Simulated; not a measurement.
Equation of state of SBr and its gap

A database entry relaxed whole under r2SCAN (Aea2):

```
CELL_PARAMETERS angstrom
13.93048 0.00000 0.00000
0.00000 3.44747 2.64131
0.00000 -3.44747 2.64131
ATOMIC_POSITIONS crystal
S 0.04528 0.40327 0.19197
S 0.95472 0.19197 0.40327
S 0.45472 0.90327 0.69197
S 0.54528 0.69197 0.90327
Br 0.16223 0.06042 0.94334
Br 0.83777 0.94334 0.06042
Br 0.33777 0.56042 0.44334
Br 0.66223 0.44334 0.56042
```

The cell was scaled uniformly, its shape held, and the atoms relaxed at each volume with plane-wave PAW DFT (r2SCAN, 500 eV, 2×8×8 Γ-centred mesh, fermi-dirac occupations of width 0.020 eV; no spin, no spin-orbit coupling). One row is withheld.

| volume (Å³/atom) | energy over the lowest (meV/atom) | pressure (GPa) | gap over mesh and path (eV) |
| --- | --- | --- | --- |
| 29.809 | 2.6 | 0.49 | 2.22 |
| 30.444 | 1.1 | 0.29 | 2.25 |
| 31.078 | ? | ? | ? |
| 31.712 | 0.0 | 0.02 | 2.32 |
| 32.346 | 0.2 | -0.11 | 2.34 |
| 32.981 | 0.8 | -0.20 | 2.36 |
| 33.615 | 1.8 | -0.28 | 2.38 |

Fit the pressures of the other rows to the third-order Birch-Murnaghan form.

With f = [(V₀/V)^(2/3) − 1]/2 and P = 3B₀f(1 + 2f)^(5/2)[1 + 3(B₀′ − 4)f/2], least squares gives V₀ = 31.75 Å³ an atom, B₀ = 6.06 GPa and B₀′ = 7.5; the rows miss the fit by less than 0.01 GPa. The slope of the energies differs from these pressures by less than 0.05 GPa.

How does the gap move with volume?

A parabola in ln(V/V₀) through the other rows has the slope dE_g/d ln V = +1.3 eV at V₀, so by B₀ the gap moves by -217 meV a GPa at this fixed shape: it narrows under pressure.

What does the withheld row hold?

The fit gives 0.14 GPa at 31.078 Å³; the run gave 0.13 GPa and 0.3 meV an atom. Its gap is 2.29 eV, against 2.29 eV from the parabola.

Caveats: the shape of the cell was held, so B₀ is an upper bound where the axes differ in stiffness; 0 K, fixed nuclei; the symmetry was kept, and this need not be the phase that is stable at 0 K; one mesh for all volumes; the slope of the gap can be off by tens of per cent, more where shallow d levels or spin-orbit coupling act on the edges; no spin-orbit coupling, which narrows gaps of heavier elements; no dispersion correction, so weakly bound layers stand too far apart; pressure is positive in compression.

Timing: 8 timed runs behind this (inputs of 8 atoms) needed 2.2 to 4.7 min of wall time each (median 3.6 min), on 2 threads of Intel Xeon Platinum 8259CL (Skylake/Cascade Lake). Launch command: `dft run input.yaml --threads 2 --pin off --max-ram 5632MiB --backend cpu --events-out ev --progress --plain --runs-dir out`. The hosts were shared, and the program was a development build.
